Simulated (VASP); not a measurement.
GdCo2Si2:

```
Gd Co Si
1.0
    -1.93532    1.93532    4.88354
     1.93532   -1.93532    4.88354
     1.93532    1.93532   -4.88354
Gd Co Si
1 2 2
Direct
  0.00000 0.00000 0.00000
  0.25000 0.75000 0.50000
  0.75000 0.25000 0.50000
  0.36952 0.36952 0.00000
  0.63048 0.63048 0.00000
```

The cell is a database's computed one.

Base run:

| Item | Value |
| --- | --- |
| Program | VASP 6.6.1 |
| Functional | PBEsol |
| Potentials or basis | VASP PAW PBE potentials, release 64 (Gd, Co, Si) |
| Cutoff | 700 eV |
| k mesh | 12 × 12 × 12 |
| Occupations | fermi-dirac, width 0.05 eV |
| Spin | collinear spin, ferromagnetic start |
| Starting moments | [7.0, 1.5, 1.5, 0.0, 0.0] μB |
| Hubbard terms | Gd f U = 6.0 eV |

Its results: band gap on the k mesh none (metal or under the smearing width); pressure -1.8 GPa; net moment 7.18 μB per cell; site moments Gd +6.91; Co +0.00; Si -0.01 μB; largest force 0.053 eV/Å.

Question: After a change of settings the same cell gave: band gap on the k mesh none (metal or under the smearing width); pressure -2.8 GPa; net moment 7.18 μB per cell; site moments Gd +6.91; Co +0.00; Si -0.01 μB; largest force 0.055 eV/Å. Which change was it?
A. cutoff from 700 eV to 500 eV
B. cutoff from 700 eV to 520 eV; k mesh from 12 × 12 × 12 to 17 × 17 × 17
C. potentials or basis from VASP PAW PBE potentials, release 64 (Gd, Co, Si) to VASP PAW PBE potentials, release 64 (Gd, Co_sv, Si); cutoff from 700 eV to 600 eV; valence electrons from 44 to 60

Answer: C.

Caveats: the PAW data sets were made with another functional, which shifts forces and pressure a little; spin-orbit coupling is left out, which moves the levels of the heavy elements.

Time and hardware: 4 timed runs behind this (inputs of 5 atoms) took 22 to 42 min of wall time each, on one MPI rank of Intel Xeon 6975P-C (Granite Rapids). Launch command: `mpirun -np 1 vasp_std > vasp.out`. The hosts were shared, so the times are rough.
